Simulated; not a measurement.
Ca₂ZnN₂ (started from an entry of an open crystallographic database), relaxed with r2SCAN: 11 runs, each a construction of maximally localised Wannier functions. It is tetragonal, I4/mmm (No. 139); a = 3.571 Å, c = 12.505 Å in the conventional setting, 15.95 Å³ an atom. Ca is surrounded by 5 N at 2.39–2.53 Å; Zn is surrounded by 2 N at 1.82 Å; N is surrounded by 1 Zn at 1.82 Å and 5 Ca at 2.39–2.53 Å. Spin-unpolarised throughout; all numbers are computed.

```xyz
5
Lattice="-1.7856 1.7856 6.2524 1.7856 -1.7856 6.2524 1.7856 1.7856 -6.2524" Properties=species:S:1:pos:R:3 pbc="T T T"
Ca    0.0000    0.0000    4.2129
Ca    0.0000    0.0000    8.2920
Zn    0.0000    0.0000    0.0000
N     0.0000    0.0000    1.8199
N     0.0000    0.0000   10.6849
```

Windows count from the top of the filled bands; a dash means that no such window was set (without an outer window there is no disentanglement). Rows marked drawn have settings drawn at random (some not listed).

```tsv
functional	SCF mesh	trial orbitals	functions	mesh	window (eV)	frozen (eV)	settings	Ω total (Å²)	Ω invariant (Å²)	largest spread (Å²)	least projectability	interpolation miss of the model's filled bands (eV, to the nearest computed level)
PBE	8×8×8	N s, N p	8	6×6×6	–	–	chosen	13.50	12.05	1.80	0.67	0.023
PBE	8×8×8	N s, N p	8	4×4×4	–	–	chosen	12.85	11.41	1.71	0.68	0.095
PBE	8×8×8	N s, N p	8	10×10×10	–	–	chosen	13.85	12.41	1.84	0.68	0.004
PBE	8×8×8	N p	6	6×6×6	–	–	chosen	12.68	12.38	2.31	0.63	0.025
PBE	8×8×8	Zn d, N p	11	6×6×6	–	–	chosen	13.71	13.13	1.97	0.64	0.025
PBE	8×8×8	Zn d	5	6×6×6	–	–	chosen	3.05	3.05	1.34	0.77	0.001
r2SCAN	8×8×8	N s, N p	8	6×6×6	–	–	chosen	13.06	11.64	1.77	0.68	0.019
r2SCAN	8×8×8	N p	6	6×6×6	–	–	chosen	12.26	11.98	2.26	0.65	0.020
PBE	8×8×8	N p (loose tolerance)	6	6×6×6	–	–	drawn	12.68	12.38	2.31	0.63	0.025
PBE	8×8×8	Zn d	5	4×4×4	–	–	drawn	2.98	2.98	1.30	0.77	0.003
PBE	8×8×8	N p (plain search)	6	6×6×6	–	–	drawn	12.68	12.38	2.31	0.63	0.025
```

For N s, N p with PBE the spread goes 12.85 Å² (4×4×4), 13.50 Å² (6×6×6), 13.85 Å² (10×10×10): finite differences on a coarse mesh understate it.

Timing: 11 timed runs behind this (inputs of 5 atoms) took 5.5 to 15 s of wall time each (median 6.1 s), on 2 threads of AMD EPYC 7R13 (Zen 3). Launch command: `dft run input.yaml --threads 2 --pin off --max-ram 20275MiB --backend cpu --events-out ev --progress --plain --runs-dir out`. The hosts were shared with other jobs. The program was a development build.
